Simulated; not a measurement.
A run of the program is set up as follows.

Contents of input.yaml:

```yaml
crystal:
  lattice:
    - [2.813, 0.0, 0.0]
    - [0.0, 2.813, 0.0]
    - [0.0, 0.0, 2.813]
  atoms:
    - { symbol: Pd, position: [0.5, 0.5, 0.5] }
    - { symbol: Be, position: [0.0, 0.0, 0.0] }
hamiltonian:
  xc: rpbe
  pseudopotentials: { kind: paw }
kpoints:
  mp_grid: { grid: [9, 9, 9] }
scf:
  occupations: { method: fermi_dirac, width: 0.05 }
output:
  forces: true
  stress: true
  eigenvalues: true
relax:
  f_tol: 0.01
  max_steps: 40
  cell: { stress_tol: 0.05 }
```

Potentials or basis: built-in PAW.

Launch:

```console
$ dft run input.yaml --threads 2 --pin off --max-ram 5632MiB --backend cpu --events-out ev --progress --plain --runs-dir out
```

Question: Predict the relaxed cell.

Answer: a = 2.849 Å, b = 2.849 Å, c = 2.849 Å, α = 90.00°, β = 90.00°, γ = 90.00°.

Question: Predict the relaxed volume.

Answer: 11.56 Å³/atom.

Question: What does it give for the space group after relaxing (to 0.05 Å)?

Answer: Pm-3m (No. 221).

Final structure:
```cif
data_structure
_symmetry_space_group_name_H-M 'P 1'
_symmetry_Int_Tables_number 1
_cell_length_a 2.8490
_cell_length_b 2.8490
_cell_length_c 2.8490
_cell_angle_alpha 90.000
_cell_angle_beta 90.000
_cell_angle_gamma 90.000
_cell_volume 23.13
loop_
_atom_site_label
_atom_site_type_symbol
_atom_site_fract_x
_atom_site_fract_y
_atom_site_fract_z
_atom_site_occupancy
Pd1 Pd 0.50000 0.50000 0.50000 1
Be1 Be 0.00000 0.00000 0.00000 1
```

Caveat: the PAW data sets come from PBE, with cores solved anew for the run's functional, which leaves a small shift of forces and pressure. Zero-point motion and thermal expansion aren't in these numbers.

Timing: the RPBE cell relaxation behind this (2 atoms in its input) took 2.6 s of wall time on 2 threads of Arm Neoverse V1, with a peak memory of 0.28 GiB. The host was shared with other jobs. The program was a development build.
